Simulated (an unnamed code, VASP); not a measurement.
One calculation of SiRu, two programs

```
Si Ru
1.0
     2.93597    0.00000    0.00000
     0.00000    2.93597    0.00000
     0.00000    0.00000    2.93597
Si Ru
1 1
Cartesian
  1.4680 1.4680 1.4680
  0.0000 0.0000 0.0000
```

Alike in both runs: functional PBE; k mesh 14 × 14 × 14; occupations gaussian, width 0.1 eV; no spin polarisation.

The unnamed code relaxed the structure, and its values are those at the end. VASP's run is a single point on that final structure, the one shown.

|  | VASP | unnamed code |
| --- | --- | --- |
| version | VASP 6.6.1 | unnamed code |
| potentials or method | VASP PAW PBE potentials, release 64 (Si, Ru_pv) | scalar-relativistic, plane waves, PAW |
| plane-wave cutoff (eV) | 520 | 420 |
| valence electrons in the cell | 18 | 20 |

```csv
,VASP,unnamed code,unnamed code less VASP
gap on the k mesh at the Fermi level (eV),none,none,-
pressure (GPa),0.0,0.0,+0.01
```

A gap of «none» marks a metal or a gap that the smearing closes. The two sets of potentials don't hold the same shells in valence.

Time and hardware:

- unnamed code: 2.4 s of wall time on 4 threads of an Arm Neoverse V2, started by `dft run input.yaml --threads 4 --pin off --max-ram 8192MiB --backend cpu --events-out ev --progress --plain --runs-dir out`.

Each time is that of a single run on a host shared with other jobs, which can slow it. The unnamed code's time covers its whole relaxation, of 4 steps. The unnamed code was a development build. These times show the scale of the cost.
